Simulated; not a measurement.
An input and the part of its output that reports the observables at the nuclei.

The start is an entry of the Crystallography Open Database (COD).

```yaml
crystal:
  lattice:
    - [7.1348526829, 4.1193091171, 3.1937541533]
    - [-7.1348526829, 4.1193091171, 3.1937541533]
    - [0.0, -8.2386182342, 3.1937541533]
  atoms:
    - { symbol: Zn, position: [0.798, 0.562, 0.389] }
    - { symbol: Zn, position: [0.389, 0.798, 0.562] }
    - { symbol: Zn, position: [0.562, 0.389, 0.798] }
    - { symbol: Zn, position: [0.202, 0.438, 0.611] }
    - { symbol: Zn, position: [0.611, 0.202, 0.438] }
    - { symbol: Zn, position: [0.438, 0.611, 0.202] }
    - { symbol: Zn, position: [0.132, 0.896, 0.723] }
    - { symbol: Zn, position: [0.723, 0.132, 0.896] }
    - { symbol: Zn, position: [0.896, 0.723, 0.132] }
    - { symbol: Zn, position: [0.868, 0.104, 0.277] }
    - { symbol: Zn, position: [0.277, 0.868, 0.104] }
    - { symbol: Zn, position: [0.104, 0.277, 0.868] }
    - { symbol: Ge, position: [0.465, 0.229, 0.056] }
    - { symbol: Ge, position: [0.056, 0.465, 0.229] }
    - { symbol: Ge, position: [0.229, 0.056, 0.465] }
    - { symbol: Ge, position: [0.535, 0.771, 0.944] }
    - { symbol: Ge, position: [0.944, 0.535, 0.771] }
    - { symbol: Ge, position: [0.771, 0.944, 0.535] }
    - { symbol: O, position: [0.317, 0.005, 0.966] }
    - { symbol: O, position: [0.966, 0.317, 0.005] }
    - { symbol: O, position: [0.005, 0.966, 0.317] }
    - { symbol: O, position: [0.683, 0.995, 0.034] }
    - { symbol: O, position: [0.034, 0.683, 0.995] }
    - { symbol: O, position: [0.995, 0.034, 0.683] }
    - { symbol: O, position: [0.625, 0.312, 0.272] }
    - { symbol: O, position: [0.272, 0.625, 0.312] }
    - { symbol: O, position: [0.312, 0.272, 0.625] }
    - { symbol: O, position: [0.375, 0.688, 0.728] }
    - { symbol: O, position: [0.728, 0.375, 0.688] }
    - { symbol: O, position: [0.688, 0.728, 0.375] }
    - { symbol: O, position: [0.973, 0.641, 0.636] }
    - { symbol: O, position: [0.636, 0.973, 0.641] }
    - { symbol: O, position: [0.641, 0.636, 0.973] }
    - { symbol: O, position: [0.027, 0.359, 0.364] }
    - { symbol: O, position: [0.364, 0.027, 0.359] }
    - { symbol: O, position: [0.359, 0.364, 0.027] }
    - { symbol: O, position: [0.579, 0.249, 0.922] }
    - { symbol: O, position: [0.922, 0.579, 0.249] }
    - { symbol: O, position: [0.249, 0.922, 0.579] }
    - { symbol: O, position: [0.421, 0.751, 0.078] }
    - { symbol: O, position: [0.078, 0.421, 0.751] }
    - { symbol: O, position: [0.751, 0.078, 0.421] }
kpoints:
  mp_grid: { grid: [3, 3, 3] }
scf:
  occupations: { method: fermi_dirac, width: 0.02 }
hamiltonian:
  xc: pbe
  pseudopotentials: { kind: paw }
output:
  forces: true
  stress: true
  populations: true
  efg:
    quadrupole_moments_barn: { Zn: 0.122, Ge: -0.196, O: -0.02558 }
    contact_densities: true
relax:
  f_tol: 0.02
  max_steps: 60
```

```sh
dft run input.yaml --threads 1 --pin off --max-ram 3072MiB --backend cpu --events-out ev --progress --plain --runs-dir out
```

The run relaxes the ions first, and the block belongs to the relaxed positions.

Of the output, the block on the nuclei alone is shown; the set-up, the SCF iterations, energies, forces and stress are cut. One atom of each set with nearly equal values is shown.

```
--- PAW observables at the nuclei: V_zz in 10²¹ V/m², potentials from the cell's mean, atoms counted from 1 ---
  atom   1  Zn V_zz =    +2.212726   η = 0.6957   by run symmetry: allowed   C_q = +6.5274 MHz
            electrostatic potential = -3942.711365 V   contact ρ = 166588.001094 e/Å³
  atom   7  Zn V_zz =    +2.023078   η = 0.8424   by run symmetry: allowed   C_q = +5.9680 MHz
            electrostatic potential = -3942.752262 V   contact ρ = 166588.116577 e/Å³
  atom  13  Ge V_zz =    +1.970400   η = 0.5936   by run symmetry: allowed   C_q = -9.3382 MHz
            electrostatic potential = -4319.460275 V   contact ρ = 210214.728638 e/Å³
  atom  19  O  V_zz =    -9.650018   η = 0.9405   by run symmetry: allowed   C_q = +5.9687 MHz
            electrostatic potential = -621.569588 V   contact ρ = 2156.360131 e/Å³
  atom  25  O  V_zz =    -9.845425   η = 0.9078   by run symmetry: allowed   C_q = +6.0896 MHz
            electrostatic potential = -621.516897 V   contact ρ = 2156.426874 e/Å³
  atom  31  O  V_zz =    -9.813249   η = 0.7288   by run symmetry: allowed   C_q = +6.0697 MHz
            electrostatic potential = -621.571233 V   contact ρ = 2156.134721 e/Å³
  atom  37  O  V_zz =    -9.847360   η = 0.9075   by run symmetry: allowed   C_q = +6.0908 MHz
            electrostatic potential = -621.786897 V   contact ρ = 2156.362681 e/Å³
```

The relaxation (6 steps) took 5.4 min of wall time (5.3 min of CPU time) and 1.5 GiB at its peak, on 1 thread of Intel Xeon Platinum 8259CL CPU @ 2.50GHz (Skylake/Cascade Lake) (x86_64; 32 cores open to the job, memory cap 3.0 GiB, no GPU), a shared host with a load of 0.5 a core.
